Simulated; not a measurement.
## Is this TiNi structure stable?

It was relaxed at this level from a Materials Project cell.

The calculation used an electronic-structure code, DFT PBE, scalar-relativistic, plane waves, PAW. The final run on the 4-atom cell used 420 eV, a Γ-centred 12×16×10 mesh, 0.10 eV smearing and no spin polarisation.

```cif
data_structure
_symmetry_space_group_name_H-M 'Pmma'
_symmetry_Int_Tables_number 51
_cell_length_a 4.1661
_cell_length_b 2.8473
_cell_length_c 4.6018
_cell_angle_alpha 90.000
_cell_angle_beta 90.000
_cell_angle_gamma 90.000
_cell_volume 54.59
loop_
_atom_site_label
_atom_site_type_symbol
_atom_site_symmetry_multiplicity
_atom_site_Wyckoff_symbol
_atom_site_fract_x
_atom_site_fract_y
_atom_site_fract_z
_atom_site_occupancy
Ti1 Ti 2 f 0.25000 0.50000 0.72397 1
Ni1 Ni 2 e 0.25000 0.00000 0.18365 1
```

Energies over the elements count from the elements' standard structures at the same level, with no fitted energy shifts.

Q: These tests were run: energy against the elements; phonons at Γ. What do they show?

A:

| test | result |
| --- | --- |
| energy against the elements | −0.39 eV/atom |
| phonons at Γ | lowest optical mode 111 cm⁻¹ |

It fails none of these tests. Competing phases weren't compared here. Phonons away from Γ weren't computed.

Trial moments died out on the coarse mesh, so the last step has no spin; another magnetic start might hold. The run for the phonons used a 12×16×10 k mesh and Fermi–Dirac smearing of 0.15 eV.

Wall time of the runs, where recorded: PBE single point (4 atoms), 30 s; PBE cell relaxation (4 atoms), 3.6 min; PBE phonon run, 21 min. They ran on one thread of Arm Neoverse V2. Launch command: `dft run input.yaml --threads 1 --pin off --max-ram 2560MiB --backend cpu --events-out ev --progress --plain --runs-dir out`. Each time covers all that its run computed. The hosts were shared with other jobs. The program was a development build.
